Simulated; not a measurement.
**As$_{2}$Ru: hydrostatic pressure series**

Level of theory: DFT LDA, scalar-relativistic, plane waves, PAW. Run with 420 eV cutoff, 8×6×12 k-mesh, Gaussian smearing of 0.02 eV, no spin polarisation.

The relaxed crystal:

```
CELL_PARAMETERS angstrom
5.39220 0.00000 0.00000
0.00000 6.12735 0.00000
0.00000 0.00000 2.95006
ATOMIC_POSITIONS crystal
As 0.17077 0.36503 0.00000
As 0.82923 0.63497 0.00000
As 0.67077 0.13497 0.50000
As 0.32923 0.86503 0.50000
Ru 0.00000 0.00000 0.00000
Ru 0.50000 0.50000 0.50000
```

Cell and atoms are relaxed at each pressure within the symmetry of the start, at zero temperature, so transitions that lower the symmetry aren't seen. The k-mesh given is that at zero pressure and may differ at others. a, b and c are the lengths of the cell vectors above. ΔH is E + PV over the energy at zero pressure. Gaps are Kohn–Sham gaps over the whole zone.

```tsv
P (GPa)	V (Å³/atom)	V/V0	a (Å)	b (Å)	c (Å)	ΔH (eV/atom)	gap (eV)
-2	16.44	1.012	5.406	6.150	2.966	-0.204	0.42
0	16.24	1.000	5.392	6.127	2.950	0.000	0.42
2	16.06	0.989	5.375	6.108	2.936	0.202	0.42
5	15.82	0.974	5.355	6.081	2.914	0.500	0.41
10	15.44	0.950	5.320	6.040	2.883	0.988	0.40
20	14.81	0.912	5.260	5.969	2.830	1.931	0.35
40	13.86	0.853	5.164	5.860	2.749	3.717	0.20
```

Timing: 13 of the runs behind this (inputs of 6 atoms) took 83 s to 4.5 min of wall time each (median 2.9 min), on one thread of Arm Neoverse V1. Of these: LDA cell relaxation, 4.5 min. Launch command: `dft run input.yaml --threads 1 --pin off --max-ram 2560MiB --backend cpu --events-out ev --progress --plain --runs-dir out`. The hosts were shared, and the program was a development build.
